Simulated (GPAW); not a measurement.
Input of a GPAW 26.7.0 run:

File run.py:

```python
from ase import Atoms
from ase.dft.bandgap import bandgap
from ase.io import write
from gpaw import GPAW, PW

atoms = Atoms(['Pb', 'Zr', 'O', 'O', 'O'],
              cell=[[4.208933, 0.0, 0.0],
                    [0.0, 4.208933, 0.0],
                    [0.0, 0.0, 4.208933]],
              scaled_positions=[[0.5, 0.5, 0.5],
                                [0.0, 0.0, 0.0],
                                [0.0, 0.5, 0.0],
                                [0.0, 0.0, 0.5],
                                [0.5, 0.0, 0.0]],
              pbc=True)

calc = GPAW(mode=PW(800),
            xc='TB09',
            kpts={'size': (6, 6, 6), 'gamma': True},
            occupations={'name': 'fermi-dirac', 'width': 0.05},
            nbands=38,
            convergence={'density': 1e-05, 'energy': 1e-05},
            eigensolver='cg',
            maxiter=150,
            txt='gpaw.txt')
atoms.calc = calc
energy = atoms.get_potential_energy()
calc.write('gs.gpw')
write('result.traj', atoms)
print('Fermi level:', round(calc.get_fermi_level(), 4), 'eV')
print(f'Gap: {bandgap(calc)[0]:.4f} eV, direct: {bandgap(calc, direct=True)[0]:.4f} eV')
```

Potentials or basis: GPAW PAW data sets for LDA (gpaw-data 1.2.1), pw.

Command:

```bash
$ OMP_NUM_THREADS=1 python run.py
```

**Question.** What does it give for the band gap on the k mesh?

**Answer.** 3.49 eV, direct.

Caveat: a model potential gives levels but no total energy; spin-orbit coupling is left out, which as a rule narrows the gap of such compounds by several tenths of an eV. A k mesh can miss the band edges.

Run time: a run of the TB-mBJ single point behind this (5 atoms in its input) took 8 min on one thread of Intel Xeon Platinum 8259CL (Skylake/Cascade Lake). The host was shared with other jobs, which can slow a run.
